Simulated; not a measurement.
# CeCuSn (P6_3/mmc): reference runs

How does CeCuSn come out in PBEsol? The cell is run as given and disturbed.

Everything below comes from runs of the program. Logs are shortened: lines on timing, memory, paths and dates and some standing lists are left out, and cuts for length are marked.

### 1 Starting point

Symmetry: P6_3/mmc, No. 194, hexagonal system. The conventional cell has a = 4.583 Å, b = 4.583 Å, c = 7.865 Å, α = 90.00°, β = 90.00°, γ = 120.00°. Around Ce (site symmetry -3m) lie 6 Sn at 3.30 Å and 6 Cu at 3.30 Å. Around Sn (site symmetry -6m2) lie 3 Cu at 2.65 Å. Cu (site symmetry -6m2) is surrounded by 3 Sn at 2.65 Å.

### 2 Single point, PBEsol, collinear spin, ferromagnetic start

File input.yaml:

```yaml
crystal:
  lattice:
    - [4.583, 0.0, 0.0]
    - [-2.2915, 3.9689944255, 0.0]
    - [0.0, 0.0, 7.865]
  atoms:
    - { symbol: Ce, position: [0.0, 0.0, 0.5], spin: 1.0 }
    - { symbol: Ce, position: [0.0, 0.0, 0.0], spin: 1.0 }
    - { symbol: Sn, position: [0.6666666667, 0.3333333333, 0.25] }
    - { symbol: Sn, position: [0.3333333333, 0.6666666667, 0.75] }
    - { symbol: Cu, position: [0.6666666667, 0.3333333333, 0.75], spin: 0.6 }
    - { symbol: Cu, position: [0.3333333333, 0.6666666667, 0.25], spin: 0.6 }
hamiltonian:
  xc: pbesol
  pseudopotentials: { kind: paw }
magnetization:
  spin_polarized: true
kpoints:
  mp_grid: { grid: [7, 7, 4] }
scf:
  occupations: { method: fermi_dirac, width: 0.05 }
output:
  forces: true
  stress: true
  eigenvalues: true
```

Potentials or basis: built-in PAW.

Started as:

```bash
> dft run input.yaml --threads 2 --pin off --max-ram 5632MiB --backend cpu --events-out ev --progress --plain --runs-dir out
```

The program printed:

```text
Warning: RAYON_NUM_THREADS=2 ignored (pool sized by the plan → 2); use --threads N
band count auto-derived: 64 (N_el = 90.0; filled up to band 45; 56 by the electrons, moments and atoms)
Engine: dft, x86_64-unknown-linux-gnu
Pseudopotentials: kind: paw
Pseudopotential: Ce, paw, valence charge 12, recommended cutoff 420 eV (normal), Ce.paw
Pseudopotential: Sn, paw, valence charge 14, recommended cutoff 420 eV (normal), Sn.paw
Pseudopotential: Cu, paw, valence charge 19, recommended cutoff 420 eV (normal), Cu.paw
Functional definition: PBEsol
  exchange = pbesol_x
  correlation = pbesol_c
Crystal: 6 atoms, lattice volume = 143.064 Å³
Basis set: ecut = 420 eV, 2817 PW (Γ), exchange–correlation on 64×64×108 points (8 copies of the dense FFT grid, shifted against one another)
Bands: 64, of which v1, the nominal top of the filled ones, is band 45 counted from 1 (44 counted from 0)
Symmetry: 24 space group operations
Space group: P63/mmc (ITA 194), of the structure as read, at distance tolerance 5.2e-5 Å
Magnetic group: BNS 194.263 (UNI 1493), of the structure as read, at distance tolerance 5.2e-5 Å
k-points: 24 of 196
Non-local potential: Ce, projectors of the file, l = 0: 3, l = 1: 2, l = 2: 2, l = 3: 3
Non-local potential: Sn, projectors of the file, l = 0: 2, l = 1: 2, l = 2: 2, l = 3: 2
Non-local potential: Cu, projectors of the file, l = 0: 3, l = 1: 2, l = 2: 3, l = 3: 1
PAW form: soft (Blöchl's): semilocal exchange-correlation on the pseudo side does not see the compensation charge
PAW frozen core: Ce, regenerated for the run's functional, and the local potential with it (the file was generated under x = pbe(κ = 0.804, μ = 0.2195149727645171), c = pbe(β = 0.06672455060314922))
PAW frozen core: Sn, regenerated for the run's functional, and the local potential with it (the file was generated under x = pbe(κ = 0.804, μ = 0.2195149727645171), c = pbe(β = 0.06672455060314922))
PAW frozen core: Cu, regenerated for the run's functional, and the local potential with it (the file was generated under x = pbe(κ = 0.804, μ = 0.2195149727645171), c = pbe(β = 0.06672455060314922))
PAW one-centre angular grid: Ce, 590 points (default); XC on 64 Gauss nodes
PAW one-centre angular grid: Sn, 590 points (default); XC on 64 Gauss nodes
PAW one-centre angular grid: Cu, 590 points (default); XC on 64 Gauss nodes
Initial density: superposition of atomic densities (chi_scale 0.1, normalization cell, long waves kept (reshape's long-wave potential 0.00 eV rms))
Starting moments: Σ|m| = 3.2 μB on 4 of 6 sites
Initial wavefunctions: pseudopotential atomic-orbital guess
Functional: x = pbesol(κ = 0.804, μ = 0.12345679012345678), c = pbesol(β = 0.046)
SCF iter   1: F=—  HF=-38061.149595 eV  |F-HF|=—  |Δ(HF+E_count)|=         —  Δρ=2.02e-1 (↑2.00e-1 ↓2.02e-1)  dr2=1.74e2  dr2_m=8.14e-1  M=0.757 μB ∫|m|=0.792 μB  β_m=0.30  ethr=3.10e-3  ⟨swp⟩=5.2  Hψ=12648  notcnv=0
Mixer restart at iter 1: flushing history
preconditioner: auto → Kerker (q_TF=auto, 2.525 Å⁻¹)  [metal: Δε(μ)=0.013 eV  Ē_g=11.701 eV  σ=0.050 eV  W_gap=0.06  n_scr=36 (ndim 8)  ℏωp=26.0 eV  f_vac=0.001  D(μ)=8.63/eV (n_scr^D=98)]
spin=Collinear: Kerker preconditioning applied to the charge; magnetization (m = ρ↑ − ρ↓) channel mixes plain (no charge-response kernel on spin).
SCF iter   2: F=—  HF=-38060.302264 eV  |F-HF|=—  |Δ(HF+E_count)|=   8.47e-1  Δρ=1.06e-1 (↑9.95e-2 ↓1.06e-1)  dr2=3.22e1  dr2_m=2.77e-1  M=1.358 μB ∫|m|=1.416 μB  β_m=0.26  ethr=3.10e-3  ⟨swp⟩=4.0  Hψ=10022  notcnv=0
SCF iter   3: F=—  HF=-38050.660142 eV  |F-HF|=—  |Δ(HF+E_count)|=    9.64e0  Δρ=5.35e-2 (↑4.36e-2 ↓5.35e-2)  dr2=6.88e0  dr2_m=1.97e-1  M=1.372 μB ∫|m|=1.442 μB  β_m=0.47  ethr=3.10e-3  ⟨swp⟩=3.1  Hψ=8159  notcnv=0  defer=18
SCF iter   4: F=—  HF=-38049.357641 eV  |F-HF|=—  |Δ(HF+E_count)|=    1.30e0  Δρ=2.75e-2 (↑2.29e-2 ↓2.75e-2)  dr2=2.28e0  dr2_m=5.08e-2  M=1.466 μB ∫|m|=1.554 μB  β_m=0.56  ethr=3.10e-3  ⟨swp⟩=3.3  Hψ=7115  notcnv=0  defer=14
SCF iter   5: F=—  HF=-38049.032530 eV  |F-HF|=—  |Δ(HF+E_count)|=   3.25e-1  Δρ=7.42e-3 (↑6.90e-3 ↓7.42e-3)  dr2=5.58e-2  dr2_m=4.28e-2  M=1.649 μB ∫|m|=1.733 μB  β_m=0.78  ethr=2.53e-3  ⟨swp⟩=2.2  Hψ=5045  notcnv=0  defer=9
SCF iter   6: F=—  HF=-38049.218305 eV  |F-HF|=—  |Δ(HF+E_count)|=         —  Δρ=3.34e-3 (↑3.34e-3 ↓1.45e-3)  dr2=1.91e-2  dr2_m=3.35e-3  M=1.782 μB ∫|m|=1.879 μB  β_m=0.78  ethr=6.20e-5  ⟨swp⟩=3.2  Hψ=6656  notcnv=0  defer=10
Mixer restart at iter 6: flushing history
SCF iter   7: F=—  HF=-38049.258089 eV  |F-HF|=—  |Δ(HF+E_count)|=   3.98e-2  Δρ=2.81e-3 (↑2.81e-3 ↓2.03e-3)  dr2=2.09e-2  dr2_m=1.44e-3  M=1.805 μB ∫|m|=1.909 μB  β_m=0.89  ethr=2.13e-5  ⟨swp⟩=2.5  Hψ=6451  notcnv=0  defer=13
SCF iter   8: F=—  HF=-38049.280723 eV  |F-HF|=—  |Δ(HF+E_count)|=   2.26e-2  Δρ=3.16e-3 (↑3.16e-3 ↓2.75e-3)  dr2=2.84e-2  dr2_m=5.21e-4  M=1.821 μB ∫|m|=1.930 μB  β_m=0.75  ethr=2.13e-5  ⟨swp⟩=2.1  Hψ=6204  notcnv=0  defer=14
SCF iter   9: F=—  HF=-38049.279278 eV  |F-HF|=—  |Δ(HF+E_count)|=   1.44e-3  Δρ=6.42e-4 (↑6.42e-4 ↓3.18e-4)  dr2=1.20e-3  dr2_m=8.90e-5  M=1.837 μB ∫|m|=1.952 μB  β_m=0.81  ethr=2.13e-5  ⟨swp⟩=2.3  Hψ=6200  notcnv=0  defer=14
SCF iter  10: F=—  HF=-38049.279994 eV  |F-HF|=—  |Δ(HF+E_count)|=   7.16e-4  Δρ=7.41e-4 (↑6.98e-4 ↓7.41e-4)  dr2=2.04e-3  dr2_m=3.85e-6  M=1.841 μB ∫|m|=1.957 μB  β_m=0.81  ethr=1.33e-6  ⟨swp⟩=2.0  Hψ=6209  notcnv=0  defer=16
SCF iter  11: F=—  HF=-38049.279956 eV  |F-HF|=—  |Δ(HF+E_count)|=   3.81e-5  Δρ=1.49e-4 (↑1.49e-4 ↓7.13e-5)  dr2=7.30e-5  dr2_m=5.51e-6  M=1.838 μB ∫|m|=1.954 μB  β_m=0.77  ethr=1.33e-6  ⟨swp⟩=2.0  Hψ=4485  notcnv=0  defer=14
SCF iter  12: F=—  HF=-38049.280902 eV  |F-HF|=—  |Δ(HF+E_count)|=   9.46e-4  Δρ=8.80e-5 (↑8.80e-5 ↓7.26e-5)  dr2=2.03e-5  dr2_m=2.13e-6  M=1.843 μB ∫|m|=1.959 μB  β_m=0.89  ethr=8.11e-8  ⟨swp⟩=2.0  Hψ=5454  notcnv=0  defer=14
SCF iter  13: F=—  HF=-38049.280924 eV  |F-HF|=—  |Δ(HF+E_count)|=   2.22e-5  Δρ=4.09e-5 (↑4.09e-5 ↓2.94e-5)  dr2=3.96e-6  dr2_m=4.76e-7  M=1.844 μB ∫|m|=1.962 μB  β_m=0.94  ethr=2.25e-8  ⟨swp⟩=2.0  Hψ=5085  notcnv=0  defer=14
SCF iter  14: F=—  HF=-38049.280926 eV  |F-HF|=—  |Δ(HF+E_count)|=   2.17e-6  Δρ=1.43e-5 (↑1.43e-5 ↓6.59e-6)  dr2=3.28e-7  dr2_m=7.53e-8  M=1.845 μB ∫|m|=1.963 μB  β_m=0.97  ethr=4.40e-9  ⟨swp⟩=2.0  Hψ=5196  notcnv=0  defer=14
SCF iter  15: F=—  HF=-38049.280927 eV  |F-HF|=—  |Δ(HF+E_count)|=   4.97e-7  Δρ=7.52e-6 (↑7.52e-6 ↓2.85e-6)  dr2=7.36e-8  dr2_m=2.52e-8  M=1.846 μB ∫|m|=1.964 μB  β_m=0.99  ethr=3.64e-10  ⟨swp⟩=2.2  Hψ=5398  notcnv=0  defer=14
SCF iter  16: F=—  HF=-38049.280927 eV  |F-HF|=—  |Δ(HF+E_count)|=   9.40e-8  Δρ=3.46e-6 (↑3.46e-6 ↓1.43e-6)  dr2=1.92e-8  dr2_m=3.27e-9  M=1.846 μB ∫|m|=1.964 μB  β_m=0.99  ethr=8.18e-11  ⟨swp⟩=2.0  Hψ=5254  notcnv=0  defer=14
SCF iter  17: F=—  HF=-38049.280927 eV  |F-HF|=—  |Δ(HF+E_count)|=   1.66e-8  Δρ=1.36e-6 (↑1.36e-6 ↓4.12e-7)  dr2=3.27e-9  dr2_m=4.49e-10  M=1.846 μB ∫|m|=1.964 μB  β_m=1.00  ethr=2.13e-11  ⟨swp⟩=2.1  Hψ=5197  notcnv=0  defer=14
SCF iter  18: F=-38049.280927 eV  HF=-38049.280927 eV  |F-HF|=1.11e-9  |Δ(HF+E_count)|=   3.19e-9  Δρ=6.65e-7 (↑6.65e-7 ↓2.32e-7)  dr2=1.13e-9  dr2_m=9.73e-11  M=1.846 μB ∫|m|=1.964 μB  ethr=3.63e-12  ⟨swp⟩=3.8  Hψ=9796  notcnv=0
SCF 1 converged in 18 iterations: F = -38049.280927 eV  dr2 = 1.13e-9
SCF converged after 18 iterations
Magnetization: 1.8460 μB (45.9230 up, 44.0770 down)
Absolute magnetization: 1.9782 μB (∫|ρ↑−ρ↓|, with the PAW one-centre terms)
Spin contamination: 0.0298 ħ² per cell (⟨S²⟩ above its minimum at these occupations)
Per-site moments (μB) at R_I (Å): [(0.8037474085153037, 1.3598389809308429), (0.8037474085153031, 1.359838980930843), (-0.01496493180434386, 1.0914734670185613), (-0.014964931804343497, 1.0914734670185613), (0.008281057204933258, 1.0914734670185613), (0.008281057204933565, 1.0914734670185613)]
Free energy (F): -38049.280927 eV
Harris-Foulkes:  -38049.280927 eV  (|F-HF|=1.11e-9)
Internal energy: -38049.159145 eV  (E = F + TS)
E sigma→0 (E₀):  -38049.220036 eV
Entropy (-TS):   -0.121782 eV (-20.297 meV/atom)
Fermi energy:    12.475835 eV
--- Per-component energies (eV) ---
  E_band       = -1037.862710
  E_kinetic    = 1714.421729
  E_local      = -13396.836176  (includes V_loc(G=0)·N_el)
  E_nonlocal   = 648.048483
  E_hartree    = 6232.957344
  E_xc         = -1376.458410
  E_vxc        = -914.695925  (∫ρ·V_xc dr)
  E_paw        = -22169.919538  (= ΣΔE_a)
  E_vpaw       = -1554.714516  (= ΣTr[D̂ρ^β])
  E_aug_tail   = 0.000543  (compensation charges beyond the density's cutoff)
  E_ewald      = -9702.807795
  E_core_change = 1.434675  (= ΣΔE_core)
  E_smearing   = -0.121782  (= −TS)
  E_closure    = -0.000000  (closes the sum)
  Σ components = -38049.280927   (vs F -38049.280927, Δ=0.00e0)
--- Forces (eV/Å), atoms counted from 1 ---
  atom   1  Ce     0.00000000     0.00000000     0.00000000
  atom   2  Ce    -0.00000000     0.00000000     0.00000000
  atom   3  Sn    -0.00000000     0.00000000     0.00000000
  atom   4  Sn    -0.00000000    -0.00000000     0.00000000
  atom   5  Cu     0.00000000     0.00000000     0.00000000
  atom   6  Cu     0.00000000    -0.00000000     0.00000000
  max |Σ_I F_I| component: 5.55e-17 eV/Å
--- Stress (GPa, compression-positive) ---
       -4.578428       0.000000       0.000000
       -0.000000      -4.578428       0.000000
        0.000000       0.000000      -3.572549
  P = ⅓ Tr σ = -4.2431 GPa (-42.431 kbar)
--- Band table (eV; the first three rows and the last of 48) ---
  k-point 0 ↑: bands = ["-99.8857", "-99.8857", "-57.4495", "-57.4495", "-57.4495", "-57.4495", "-57.3331", "-57.3330", "-22.3473", "-22.3164", "-8.1968", "-8.1968", "-8.1853", "-8.1853", "-8.1725", "-8.1725", "-8.1655", "-8.1655", "-8.1543", "-8.1519", "-5.4511", "-5.0336", "-5.0336", "-4.9789", "-4.9789", "-4.9480", "3.7258", "5.1910", "8.8293", "8.8293", "8.8617", "9.1497", "9.1497", "9.4568", "9.4839", "9.4839", "9.6999", "9.6999", "9.8813", "11.5530", "11.5530", "12.2008", "12.2137", "12.2137", "12.2143", "12.3521", "12.5407", "12.5407", "12.5476", "12.6571", "12.6788", "12.6788", "12.7825", "12.7825", "12.8466", "12.8518", "13.1487", "13.1487", "14.0519", "14.0519", "14.4556", "14.5452", "14.5975", "14.5975"]
  k-point 1 ↑: bands = ["-99.8857", "-99.8857", "-57.4495", "-57.4495", "-57.4495", "-57.4495", "-57.3330", "-57.3330", "-22.3428", "-22.3210", "-8.1959", "-8.1959", "-8.1884", "-8.1884", "-8.1701", "-8.1701", "-8.1657", "-8.1657", "-8.1538", "-8.1522", "-5.3821", "-5.0268", "-5.0256", "-5.0256", "-4.9870", "-4.9870", "3.9004", "4.9104", "8.8785", "8.8785", "9.0904", "9.1052", "9.1052", "9.4343", "9.5092", "9.5092", "9.6599", "9.6599", "10.1455", "11.6704", "11.6704", "11.9439", "12.1511", "12.1511", "12.2223", "12.3455", "12.5412", "12.5506", "12.5506", "12.6423", "12.6423", "12.6482", "12.7904", "12.7904", "12.8474", "12.8510", "13.4058", "13.4058", "13.4186", "13.4186", "14.1128", "14.5597", "14.9567", "14.9567"]
  k-point 2 ↑: bands = ["-99.8857", "-99.8857", "-57.4495", "-57.4495", "-57.4495", "-57.4495", "-57.3330", "-57.3330", "-22.3319", "-22.3319", "-8.1930", "-8.1930", "-8.1930", "-8.1930", "-8.1670", "-8.1670", "-8.1670", "-8.1670", "-8.1529", "-8.1529", "-5.2094", "-5.2094", "-5.0064", "-5.0064", "-5.0064", "-5.0064", "4.3590", "4.3590", "8.9943", "8.9943", "8.9943", "8.9943", "9.3373", "9.3373", "9.5775", "9.5775", "9.5775", "9.5775", "11.0093", "11.0093", "11.9383", "11.9383", "11.9383", "11.9383", "12.2785", "12.2785", "12.5833", "12.5833", "12.5833", "12.5833", "12.6130", "12.6130", "12.8492", "12.8492", "12.9505", "12.9505", "12.9505", "12.9505", "14.0414", "14.0414", "14.0414", "14.0414", "14.3659", "14.3659"]
  k-point 23 ↓: bands = ["-99.8814", "-99.8814", "-57.4472", "-57.4472", "-57.4472", "-57.4472", "-57.3249", "-57.3249", "-21.9398", "-21.9398", "-8.1955", "-8.1955", "-8.1863", "-8.1863", "-8.1827", "-8.1827", "-8.1716", "-8.1716", "-8.1473", "-8.1473", "-4.8683", "-4.8683", "-4.8122", "-4.8122", "-4.7971", "-4.7971", "5.3731", "5.3731", "8.3552", "8.3552", "9.3528", "9.3528", "9.5064", "9.5064", "9.5983", "9.5983", "9.7096", "9.7096", "9.7673", "9.7673", "10.4466", "10.4466", "11.9219", "11.9219", "12.7345", "12.7345", "13.0354", "13.0354", "13.0907", "13.0907", "13.0992", "13.0992", "13.1451", "13.1451", "13.2969", "13.2969", "13.3164", "13.3164", "13.5189", "13.5189", "15.3169", "15.3169", "16.0322", "16.0322"]
```

Wall time 27 s (2 threads of AMD EPYC 7R43 (Zen 3), shared host); peak memory 0.77 GiB.

Results:

| Item | Value |
| --- | --- |
| Free energy | -38049.2809 eV |
| Pressure | -4.2 GPa |
| Band gap on the k mesh | none (metal or under the smearing width) |
| Net moment | 1.85 μB per cell |
| Absolute moment | 1.98 μB per cell |
| Site moments | Ce +0.80; Sn -0.01; Cu +0.01 μB |

Stress tensor (GPa, compression positive):
```
-4.58  0.00  0.00
 0.00 -4.58  0.00
 0.00  0.00 -3.57
```

Caveat: the magnetic or orbital state may not be the lowest; spin-orbit coupling is left out, which moves the levels of the heavy elements; without U or exact exchange the f levels are misplaced, which can close gaps and shift moments and volumes; the PAW data sets come from PBE, with cores solved anew for the run's functional, which leaves a small shift of forces and pressure. The state reached can hang on the start; a lower one may exist.

(Continued in part 2 of 2.)
